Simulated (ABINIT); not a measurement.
Crystal: YS.

```
CELL_PARAMETERS angstrom
0.00000 2.74365 2.74365
2.74365 0.00000 2.74365
2.74365 2.74365 0.00000
ATOMIC_POSITIONS crystal
Y 0.50000 0.50000 0.50000
S 0.00000 0.00000 0.00000
```

| Property | Result |
| --- | --- |
| Program | ABINIT 10.8.3 (patched build) |
| Task | relaxation of cell and atoms |
| Functional | LDA |
| Potentials or basis | PseudoDojo NC SR LDA v0.4.1 standard |
| Cutoff | 980 eV |
| k mesh | 6 × 6 × 6 |
| Occupations | fermi-dirac, width 0.05 eV |
| Spin | no spin polarisation |

At the start: pressure -4.0 GPa; volume 20.65 Å³/atom.

Where does the relaxation end?

Over 5 steps the energy falls by 10.1 meV/atom and the volume is 19.87 Å³/atom (-3.8 %); space group Fm-3m (No. 225, to 0.05 Å).

Step by step:
| step | energy change (eV) | largest force (eV/Å) | pressure (GPa) | volume (Å³) |
| --- | --- | --- | --- | --- |
| 1 | 0.0000 | 0.0000 | -3.96 | 41.31 |
| 2 | -0.0105 | 0.0000 | -2.80 | 40.81 |
| 3 | -0.0201 | 0.0000 | 0.16 | 39.67 |
| 4 | -0.0202 | 0.0000 | -0.01 | 39.73 |
| 5 | -0.0202 | 0.0000 | 0.00 | 39.73 |

Final structure:
```yaml
crystal:
  lattice:
    - [0.00000, 2.70831, 2.70831]
    - [2.70831, 0.00000, 2.70831]
    - [2.70831, 2.70831, 0.00000]
  atoms:
    - { symbol: Y, position: [0.50000, 0.50000, 0.50000] }
    - { symbol: S, position: [0.00000, 0.00000, 0.00000] }
```

Run time: the LDA cell relaxation behind this (2 atoms in its input) took 1.8 min of wall time on one thread of Arm Neoverse V1. Command: `abinit run.abi > log 2>&1`. The host was shared with other jobs, which can slow a run.
